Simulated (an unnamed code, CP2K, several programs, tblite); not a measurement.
Energy against volume for LiNbF6 (R-3) from a database of computed structures, at fixed shape and fractional coordinates, computed by several methods (PBE and r2SCAN, where shown, with plane waves in the unnamed code); the cell shown is that of r2SCAN. With free coordinates or axes held, a curve is too stiff, and on another method's shape its minimum isn't the method's own volume. The symmetry is R-3 (No. 148, trigonal); a = 5.204 Å, c = 13.613 Å in the conventional setting, 13.30 Å³ an atom. Li has 6 F at 2.01 Å; Nb has 6 F at 1.90 Å; F has 1 Nb at 1.90 Å and 1 Li at 2.01 Å. (Simulation; spin polarisation is off.) Energies count from each curve's lowest point; fits are third-order Birch-Murnaghan.

```
Li Nb F
1.0
     2.60179    1.50214    4.53752
    -2.60179    1.50214    4.53752
     0.00000   -3.00428    4.53752
Li Nb F
1 1 6
Direct
  0.50000 0.50000 0.50000
  0.00000 0.00000 0.00000
  0.14106 0.75659 0.34485
  0.34485 0.14106 0.75659
  0.75659 0.34485 0.14106
  0.85894 0.24341 0.65515
  0.65515 0.85894 0.24341
  0.24341 0.65515 0.85894
```

GFN1-xTB (tblite), on the shape of the cell shown, as a cluster of 96 atoms at the zone centre:
```csv
V (Å³/atom),E (meV/atom)
11.704,0.00
12.502,19.66
13.300,51.41
14.098,91.00
14.896,135.59
```
The lowest point is an end point, so the minimum isn't bracketed.

PBE/SZV (CP2K), on the shape of the cell shown:
```tsv
V (Å³/atom)	E (meV/atom)
11.704	277.89
12.502	128.71
13.300	43.32
14.098	4.57
14.896	0.00
```
The lowest point is an end point, so the minimum isn't bracketed.

GFN2-xTB (tblite), on the shape of the cell shown, as a cluster of 96 atoms at the zone centre:
```csv
V (Å³/atom),E (meV/atom)
11.704,0.00
12.502,3.91
13.300,29.74
14.098,70.77
14.896,122.09
```
The lowest point is an end point, so the minimum isn't bracketed.

light PBE (260 eV, its own mesh), on the shape of the cell shown:
```csv
V (Å³/atom),E (meV/atom)
12.236,82.79
12.768,10.40
13.300,3.04
13.832,0.00
14.364,36.47
14.896,97.41
```
The points scatter about a smooth fit, as a low cutoff and a light mesh can make them, so no fit is quoted.

Problem. PBE, on the shape of its own relaxed cell, gives

| V (Å³/atom) | E (meV/atom) |
| --- | --- |
| 14.815 | 19.30 |
| 15.288 | 4.48 |
| 15.761 | 0.00 |
| 16.234 | 4.18 |
| 16.707 | 15.49 |

What equilibrium volume and bulk modulus follow?

Solution. V₀ = 15.75 Å³ an atom and B₀ = 97 GPa.

Wall-clock times, where recorded: PBE single point in the unnamed code (11 runs, 8 atoms), 0.51 to 2 s each on 2 threads. They ran on Arm Neoverse V2. Each time covers all that its run computed. The hosts were shared, and the unnamed code was a development build.
